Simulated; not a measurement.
Write the native input for the program that does the following.

| Item | Value |
| --- | --- |
| Task | density of states |
| Functional | PBEsol |
| Potentials or basis | all-electron LAPW, scalar-relativistic |
| Cutoff | 234 eV (chosen from the basis error) |
| Basis error allowed | 0.002 eV/atom |
| k mesh | 8 × 8 × 5 |
| Occupations | fermi-dirac, width 0.05 eV |
| Spin | no spin polarisation |

The system is HfS2.

```
Hf S
1.0
     3.63966    0.00000    0.00000
    -1.81983    3.15204    0.00000
     0.00000    0.00000    6.05556
Hf S
1 2
Direct
  0.00000 0.00000 0.00000
  0.33333 0.66667 0.23605
  0.66667 0.33333 0.76395
```

The cell is a database's computed one.

One way to write it, as run:

input.yaml

```yaml
crystal:
  lattice:
    - [3.63966418, 0.0, 0.0]
    - [-1.81983209, 3.1520416411, 0.0]
    - [0.0, 0.0, 6.05556247]
  atoms:
    - { symbol: Hf, position: [0.0, 0.0, 0.0] }
    - { symbol: S, position: [0.3333333333, 0.6666666667, 0.23604795] }
    - { symbol: S, position: [0.6666666667, 0.3333333333, 0.76395205] }
kpoints:
  mp_grid: { grid: [8, 8, 5] }
scf:
  occupations: { method: fermi_dirac, width: 0.05 }
hamiltonian:
  xc: pbesol
  pseudopotentials: { kind: all_electron, lapw: { basis_error: 0.002 } }
output:
  forces: true
  stress: true
  eigenvalues: true
  dos: { projected: false, de: 0.2, e_range: [-14, 8] }
```

Potentials or basis: all-electron LAPW, scalar-relativistic.

Command:

```bash
$ dft run input.yaml --threads 2 --pin off --max-ram 8192MiB --backend cpu --events-out ev --progress --plain --runs-dir out
```

It gave:

```
Pressure               : -1.4 GPa
Largest force          : 0.011 eV/Å
Band gap on the k mesh : 1.11 eV, indirect (least direct gap 1.84 eV)
```

Caveat: spin-orbit coupling is left out, which moves the levels of the heavy elements; an odd mesh through Γ misses points on the zone boundary, where band edges often lie; this functional lacks dispersion, which binds the layers, so the pressure and a relaxed spacing across them are unreliable.

Wall time 24 s on 2 threads of Intel(R) Xeon(R) Processor @ 2.50GHz (Skylake/Cascade Lake) (shared host), peak memory 0.39 GiB.
